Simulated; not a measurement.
## Ga2AsP under changes of volume

One of the cells (21.461 Å³/atom); the others are scaled copies at fixed shape and fractional positions:

```
As Ga P
1.0
     1.96511    1.13456    6.41726
    -1.96511    1.13456    6.41726
     0.00000   -2.26911    6.41726
As Ga P
1 2 1
Cartesian
  0.0000 0.0000 16.8466
  0.0000 0.0000 9.5779
  0.0000 0.0000 0.0471
  0.0000 0.0000 7.2190
```

The cell comes from a database or a generator and needn't be the stable form of this composition.

- Program: an electronic-structure code
- Functional: r2SCAN
- Potentials or basis: all-electron LAPW, scalar-relativistic
- Cutoff: 299 eV (chosen from the basis error)
- Basis error allowed: 0.002 eV/atom
- k mesh: 8 × 8 × 8
- Occupations: fermi-dirac, width 0.05 eV
- Spin: no spin polarisation

```tsv
volume (Å³/atom)	energy over the lowest point (meV/atom)	pressure (GPa)	gap on the mesh (eV)	largest force (eV/Å)
20.174	?	?	?	?
20.603	9.54	3.6	1.63	0.051
21.032	2.36	1.8	1.57	0.034
21.461	0.00	0.1	1.46	0.017
21.890	1.94	-1.5	1.33	0.015
22.320	7.70	-2.8	1.19	0.019
22.749	16.91	-4.0	1.04	0.027
```

Question: What does the run at 20.174 Å³/atom give?

Answer: Energy over the lowest point 22.04 meV/atom; pressure 5.7 GPa; gap on the mesh 1.60 eV; largest force 0.070 eV/Å.

Worked out: A Birch-Murnaghan fit of order 3 (a polynomial in V^(-2/3)) to the other rows has its minimum at 21.47 Å³/atom with B0 = V·E''(V) = 80 GPa and B' = 4.7 at fixed shape and positions, which overstates the stiffness. It gives 22.10 meV/atom at 20.174 Å³/atom, against the run's 22.04, and -dE/dV = 5.8 GPa, against 5.7. A parabola through the other rows of the gap, of slope -1.97 eV per unit of ln V there, extrapolates to 1.69 eV, against the run's 1.60.

Energies are extrapolated to zero smearing.

A mesh can miss the band edges. Spin-orbit coupling on As, Ga is left out.

Time and hardware: 7 timed runs behind this (r2SCAN single point; inputs of 4 atoms) took 63 to 78 s of wall time each (median 71 s), on 2 threads of Arm Neoverse V2. Launch command: `dft run input.yaml --threads 2 --pin off --max-ram 6144MiB --backend cpu --events-out ev --progress --plain --runs-dir out`. The hosts were shared, so the times are rough. The program was a development build.
